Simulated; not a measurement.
GdCu2

Computed with an electronic-structure code (plane waves, PAW, 500 eV cutoff): r²SCAN, scalar-relativistic, collinear spin, 8×8×8 k-mesh, Gaussian smearing of 0.05 eV. The datasets are the program's generated set soft_2.

```
CELL_PARAMETERS angstrom
-2.15856 3.43507 3.62516
2.15856 -3.43507 3.62516
2.15856 3.43507 -3.62516
ATOMIC_POSITIONS crystal
Cu 0.88998 0.33469 0.55529
Cu 0.11002 0.66531 0.44471
Cu 0.72060 0.66531 0.05529
Cu 0.27940 0.33469 0.94471
Gd 0.70607 0.95607 0.75000
Gd 0.29393 0.04393 0.25000
```

The chain of runs began from a structure of the Materials Project database, expanded in volume; all values here are this work's own. Such entries can be computed or ordered models and not known phases.

The geometry is fixed. Moments are started on Gd in several ways. Signs follow the order of those atoms.

The starts:
- ferromagnetic
- no spin polarisation
- antiferromagnetic in the cell, signs +-

Q: Which start ends lowest?

A: Lowest: ferromagnetic, though «antiferromagnetic in the cell, signs +-» lies within 1.3 meV/atom, too near to part.

```json
{"start": "ferromagnetic", "largest typed moment (μB)": "7.85*", "ΔE (meV/atom)": "0.0", "gap on the mesh (eV)": "metal", "P (GPa)": "0.0", "final spin moments (μB)": "Gd 7.13"}
{"start": "no spin polarisation", "largest typed moment (μB)": "0.00", "ΔE (meV/atom)": "2668.9", "gap on the mesh (eV)": "metal", "P (GPa)": "1.5", "final spin moments (μB)": "none"}
{"start": "antiferromagnetic in the cell, signs +-", "largest typed moment (μB)": "7.00", "ΔE (meV/atom)": "1.3", "gap on the mesh (eV)": "metal", "P (GPa)": "-0.1", "final spin moments (μB)": "Gd 7.11, -7.11"}
```

A star marks runs that didn't start from the typed moments alone: the program put its own moment for the open shell in their place.

One antiparallel order alone stands against the parallel one, so the ranking is far from complete.

The row without spin polarisation prices the pairing of the open shell's electrons, not a magnetic ordering energy.

Only orders that fit these small cells were tried, so the real crystal's order may be another.

Without a U the 4f levels of Gd lie too near the Fermi level, so their share of the states there, and what hangs on it, is overstated. Spin–orbit coupling is left out. Site moments are of spin, integrated over atomic spheres.

Timing: 5 of the runs behind this (inputs of 6 atoms) needed 88 s to 5.8 min of wall time each (median 3.1 min), on 4 threads of Arm Neoverse V2. For example: r2SCAN single point (3 runs), 88 s to 3.1 min each; r2SCAN fixed-volume relaxation, 5.8 min. Launch command: `dft run input.yaml --threads 4 --pin off --max-ram 7168MiB --backend cpu --events-out ev --progress --plain --runs-dir out`. The times give a sense of scale, and aren't a controlled comparison. The hosts were shared, so the times are rough. The program was a development build.
